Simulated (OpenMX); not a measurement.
Sn2Ir in OpenMX: the effect of dispersion

The system is Sn2Ir.

```
CELL_PARAMETERS angstrom
0.00000 3.16900 3.16900
3.16900 0.00000 3.16900
3.16900 3.16900 0.00000
ATOMIC_POSITIONS crystal
Ir 0.00000 0.00000 0.00000
Sn 0.75000 0.75000 0.75000
Sn 0.25000 0.25000 0.25000
```

Alike in all runs:

| Quantity | Value |
| --- | --- |
| Program | OpenMX 3.8.5 |
| Task | single point |
| Functional | PBE |
| Potentials or basis | OpenMX 2013 PBE set, Ir7.0-s3p2d2f1, Sn7.0-s3p2d2, grid cutoff 500 Ry |
| k mesh | 5 × 5 × 5 |
| Occupations | fermi-dirac, width 0.05 eV |
| Spin | no spin polarisation |

Problem. One run gave: pressure 2.4 GPa. Which dispersion did it use?
A. D4
B. none
C. D3(BJ)
D. D3

Solution. B.

| dispersion | pressure (GPa) |
| --- | --- |
| none | 2.4 |
| D3 | -1.0 |
| D3(BJ) | -1.6 |
| D4 | -1.9 |

Caveats: the basis of atomic orbitals isn't converged, which shifts pressures, moduli and gaps; pairwise dispersion overbinds metals, which lowers pressure and volume (some runs).

Wall-clock times with 3 atoms in the input: PBE single point, 4.4 min; PBE+D3 single point, 4.4 min; PBE+D3(BJ) single point, 4.5 min; PBE+D4 single point, 4.6 min. They ran on one thread of AMD EPYC 7R43 (Zen 3). The times give a sense of scale, and aren't a controlled comparison. The hosts were shared, so the times are rough.
